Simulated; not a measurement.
MnPd: one input, then a changed one

Structure from Materials Project entry mp-1902 (possibly hypothetical), not relaxed further. The listed cell was then made from it by scaling, straining or moving an atom.

First run: DFT, r2SCAN, all-electron LAPW, scalar-relativistic.

Command: `dft run input.yaml --threads 1 --pin off --max-ram 3072MiB --backend cpu --events-out ev --progress --plain --runs-dir out` The run took about 54 s on 1 thread of a shared machine.

```yaml
crystal:
  lattice:
    - [3.0787075271, 0.0, 0.0]
    - [0.0, 3.0787075271, 0.0]
    - [0.0, 0.0, 3.0787075271]
  atoms:
    - { symbol: Mn, position: [0.0, 0.0, 0.0], spin: 4.0 }
    - { symbol: Pd, position: [0.5, 0.5, 0.5] }
magnetization:
  spin_polarized: true
kpoints:
  mp_grid: { grid: [11, 11, 11] }
scf:
  occupations: { method: fermi_dirac, width: 0.05 }
hamiltonian:
  xc: r2scan
  pseudopotentials: { kind: all_electron, lapw: { basis_error: 0.00025 } }
output:
  forces: true
  stress: true
  eigenvalues: true
```

Result: converged; pressure 4.87 GPa; moment 4.57 μB; 16 SCF iterations.

The input is then changed:

```diff
@@ -10,7 +10,8 @@
   spin_polarized: true
 kpoints:
-  mp_grid: { grid: [11, 11, 11] }
+  mp_grid: { grid: [14, 14, 14] }
 scf:
   occupations: { method: fermi_dirac, width: 0.05 }
+  mixing: { preconditioner: ldos }
 hamiltonian:
   xc: r2scan
```

What does the second run give?

It converged; energy at zero smearing -13.2 meV/atom from the first run; pressure 4.74 GPa; moment 4.57 μB; 13 SCF iterations.

The results part of its log:

```
SCF 1 converged in 13 iterations: F = -168861.386940 eV  dr2 = 1.95e-9
this state was not tested for a lower state beside it, because the mixer in use, unlike msr1, does not test its closes by its own steps (another_mixer; see scf.mixing.algorithm and scf.lower_state_search)
SCF converged after 13 iterations
Magnetization: 4.5663 μB (23.7832 up, 19.2168 down)
Absolute magnetization: 4.7191 μB (∫|ρ↑−ρ↓|)
Spin contamination: 0.1154 ħ² per cell (⟨S²⟩ above its minimum at these occupations)
Per-site moments (μB) at R_I (Å): [(4.197110078728082, 1.305009050571454), (0.3522523148452201, 1.3612298389894577)]
Free energy (F): -168861.386940 eV
Harris-Foulkes:  -168861.386940 eV  (|F-HF|=7.28e-10)
Internal energy: -168861.382788 eV  (E = F + TS)
E sigma→0 (E₀):  -168861.384864 eV
Entropy (-TS):   -0.004152 eV (-2.076 meV/atom)
Fermi energy:    19.003136 eV
--- Per-component energies (eV) ---
  E_band       = -3478.416920
  E_kinetic    = 175244.756272
  E_xc         = -5377.164358
  E_electrostatic = -338728.974702  (all electrons and nuclei)
  E_smearing   = -0.004152  (= −TS)
  E_closure    = 0.000000  (closes the sum)
  Σ components = -168861.386940   (vs F -168861.386940, Δ=0.00e0)
  Basis errors (estimates in eV, not in F): energy 2.0e-4 per atom: plane waves 1.9e-4 (1.3e-4 summed), levels above the bands 1.4e-72, relativity 2.4e-7, radial functions 1.2e-5, core shells 1.0e-7; eigenvalues (radial functions only) 4.5e-7; not estimated: angular momenta, meshes, grids; target (lapw.basis_error) 2.5e-4; muffin-tin radii Mn 1.305 Å, Pd 1.361 Å
--- Forces (eV/Å), atoms counted from 1 ---
  atom   1  Mn    -0.00000000     0.00000000     0.00000000
  atom   2  Pd    -0.00000000    -0.00000000     0.00000000
  max |Σ_I F_I| component: 9.20e-30 eV/Å
--- Stress (GPa, compression-positive) ---
        4.736906       0.000000       0.000000
        0.000000       4.736906       0.000000
        0.000000       0.000000       4.736906
  P = ⅓ Tr σ = 4.7369 GPa (47.369 kbar)
--- Band table (eV; the first three rows and the last of 240) ---
  k-point 0 ↑: bands = ["-309.3325", "-309.3325", "-309.2975", "-309.2975", "-309.2975", "-68.5694", "-66.1988", "-33.7138", "-33.7138", "-33.7138", "-33.3802", "-33.3802", "-33.3802", "10.3494", "12.8273", "12.8273", "15.0849", "15.0849", "15.0849", "16.5296", "16.5296", "17.6402", "17.6402", "17.6402", "26.9749", "26.9749", "26.9749", "33.6279", "33.6279"]
  k-point 1 ↑: bands = ["-309.3325", "-309.3325", "-309.2975", "-309.2975", "-309.2975", "-68.5692", "-66.1987", "-33.7135", "-33.7112", "-33.7112", "-33.3859", "-33.3825", "-33.3825", "10.4475", "12.8691", "12.8812", "15.0848", "15.0848", "15.1143", "16.4808", "16.5486", "17.5449", "17.5449", "17.6054", "26.3719", "27.1803", "27.1803", "33.5902", "33.9399"]
  k-point 2 ↑: bands = ["-309.3325", "-309.3325", "-309.2975", "-309.2975", "-309.2975", "-68.5685", "-66.1985", "-33.7126", "-33.7037", "-33.7037", "-33.4019", "-33.3890", "-33.3890", "10.7361", "12.9929", "13.0342", "15.0878", "15.0878", "15.2012", "16.3372", "16.6046", "17.2876", "17.2876", "17.5034", "24.9992", "27.7662", "27.7662", "33.4815", "34.2650"]
  k-point 119 ↓: bands = ["-309.2300", "-309.2300", "-309.2300", "-309.1987", "-309.1987", "-68.1034", "-60.3627", "-33.0359", "-33.0359", "-33.0359", "-27.9031", "-27.9031", "-27.9031", "14.2117", "14.2117", "14.2117", "17.6946", "17.6946", "18.2826", "18.2826", "18.2826", "22.4175", "22.4175", "27.8487", "27.8487", "27.8487", "27.9962", "28.0122", "28.0122"]
```
